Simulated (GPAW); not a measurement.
Write an ASE script for GPAW 26.7.0 that does the following.

```
Task                : equation of state
Functional          : SCAN
Dispersion          : D4
Potentials or basis : GPAW PAW data sets (gpaw-data 1.2.1)
Cutoff              : 600 eV
Basis               : pw
k mesh              : 11 × 11 × 11
Occupations         : fermi-dirac, width 0.05 eV
Spin                : no spin polarisation
Maxiter             : 150
Eos scales          : [0.94, 0.96, 0.98, 1.0, 1.02, 1.04, 1.06]
```

The structure of Ag lies in Ag.xyz:

```xyz
1
Lattice="0.0000000000 2.0427500000 2.0427500000 2.0427500000 0.0000000000 2.0427500000 2.0427500000 2.0427500000 0.0000000000" Properties=species:S:1:pos:R:3 pbc="T T T"
Ag     0.0000000000      0.0000000000      0.0000000000
```

One way to write it, as run:

run.py

```python
from ase.calculators.mixing import SumCalculator
from ase.eos import EquationOfState
from ase.io import Trajectory, read
from ase.units import GPa
from dftd4.ase import DFTD4
from gpaw import GPAW, PW

atoms = read('Ag.xyz')

traj = Trajectory('eos.traj', 'w')
volumes, energies = [], []
for x in [0.94, 0.96, 0.98, 1.0, 1.02, 1.04, 1.06]:
    a = atoms.copy()
    a.set_cell(atoms.cell * x**(1 / 3), scale_atoms=True)
    calc = GPAW(mode=PW(600),
                xc='MGGA_X_SCAN+MGGA_C_SCAN',
                kpts={'size': (11, 11, 11), 'gamma': True},
                occupations={'name': 'fermi-dirac', 'width': 0.05},
                nbands=18,
                convergence={'density': 1e-05, 'energy': 1e-05},
                maxiter=150,
                txt=f'eos-{x:.2f}.txt')
    a.calc = SumCalculator([calc, DFTD4(method='scan')])
    energies.append(a.get_potential_energy())
    volumes.append(a.get_volume())
    p = -a.get_stress()[:3].mean() / GPa
    calc.write(f'eos-{x:.2f}.gpw')
    traj.write(a)
    print(f'{x:.2f} {volumes[-1]:10.4f} A^3 {energies[-1]:14.6f} eV {p:9.3f} GPa', flush=True)

v0, e0, B = EquationOfState(volumes, energies, eos='birchmurnaghan').fit()
print(f'V0 = {v0:.4f} A^3, E0 = {e0:.6f} eV, B0 = {B / GPa:.2f} GPa')
```

Potentials or basis: GPAW PAW data sets (gpaw-data 1.2.1), pw.

Command:

```console
$ OMP_NUM_THREADS=1 python run.py
```

Results of the run:

```yaml
Equilibrium_volume: "16.86 Å³/atom (rough: see the caveat)"
Bulk_modulus: 117 GPa (rough)
```

Caveat: the PAW data sets were made with another functional, which shifts forces and pressure a little.

Wall time 4.9 min on 1 thread of Arm Neoverse V2, with other jobs on the host, peak memory 0.64 GiB.
